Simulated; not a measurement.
Crystal: LuSe.

```
Lu Se
1.0
     0.00000    2.78800    2.78800
     2.78800    0.00000    2.78800
     2.78800    2.78800    0.00000
Lu Se
1 1
Cartesian
  0.0000 0.0000 0.0000
  2.7880 2.7880 2.7880
```

- Program: an electronic-structure code
- Task: relaxation of cell and atoms
- Functional: PBEsol
- Dispersion: D3(BJ)
- Potentials or basis: built-in PAW
- Cutoff: 420 eV (not typed: the program's choice for these potentials)
- k mesh: 8 × 8 × 8
- Occupations: fermi-dirac, width 0.05 eV
- Spin: no spin polarisation

At the start: volume 21.67 Å³/atom.

Problem. Where does the relaxation end?

Solution. It ends after 4 steps and the volume is 20.64 Å³/atom (-4.7 %); space group Fm-3m (No. 225, to 0.05 Å).

Step by step:
```csv
step,energy change (eV),largest force (eV/Å),volume (Å³)
1,0.0000,0.0000,43.34
2,-0.0300,0.0000,41.48
3,-0.0304,0.0000,41.29
4,-0.0298,0.0000,41.29
```

Final structure:
```xyz
2
Lattice="0.0000 2.7433 2.7433 2.7433 0.0000 2.7433 2.7433 2.7433 0.0000" Properties=species:S:1:pos:R:3 pbc="T T T"
Lu    0.0000    0.0000    0.0000
Se    2.7433    2.7433    2.7433
```

Caveat: the plane-wave basis is chosen anew once the cell has moved, so the energies of steps on either side of that aren't comparable; pairwise dispersion overbinds metals, which lowers pressure and volume; the PAW data sets come from PBE, with cores solved anew for the run's functional, which leaves a small shift of forces and pressure.

The PBEsol+D3(BJ) cell relaxation behind this (2 atoms in its input) needed 8 s of wall time on 2 threads of Arm Neoverse V1, with a peak memory of 0.35 GiB. The command was `dft run input.yaml --threads 2 --pin off --max-ram 5632MiB --backend cpu --events-out ev --progress --plain --runs-dir out`. The host was shared, and the program was a development build.
